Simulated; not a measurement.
Clamped-ion strain scan in TaRu

Method: DFT r2SCAN, scalar-relativistic, plane waves, PAW. Cutoff 500 eV, Γ-centred 20×20×20 k-points, Gaussian smearing of 0.15 eV. Spin–orbit coupling is left out, which can shift energies with elements as heavy as these. No spin polarisation. Energies are free energies at this smearing, counted from the undisturbed cell; pressure is positive in compression.

The starting cell (relaxed at this level; it needn't be the usual structure):

```
Ta Ru
1.0
     3.15486    0.00000    0.00000
     0.00000    3.15486    0.00000
     0.00000    0.00000    3.15486
Ta Ru
1 1
Direct
  0.50000 0.50000 0.50000
  0.00000 0.00000 0.00000
```

The cell is strained by ε times the Voigt pattern (0, 1, 0, 0, 0, 0) (xx, yy, zz, yz, xz, xy; engineering shear) with fractional coordinates fixed. The cell is metallic on the mesh throughout.

| ε | ΔE (meV/atom) |
| --- | --- |
| -0.1000 | 174.3 |
| -0.0500 | 29.6 |
| 0.0000 | 0.0 |
| 0.0250 | 2.6 |
| 0.0750 | 37.4 |

(1) Predict the stress summed along the pattern (GPa, tension positive) at each point.

Results:

(1)
```
      ε  stress summed along the pattern (GPa, tension positive)
-0.1000                                                   -45.36
-0.0500                                                   -15.59
 0.0000                                                     0.00
 0.0250                                                     2.37
 0.0750                                                    12.65
```

Time and hardware: 5 of the runs behind this (r2SCAN single point; inputs of 2 atoms) took 9.4 s to 2 min of wall time each (median 1.8 min), on 1 to 2 threads of Arm Neoverse V2 or Intel Xeon at 2.5 GHz (Skylake/Cascade Lake). Launch command of the longest: `dft run input.yaml --threads 1 --pin off --max-ram 2560MiB --backend cpu --events-out ev --progress --plain --runs-dir out`. The hosts were shared, and the program was a development build.
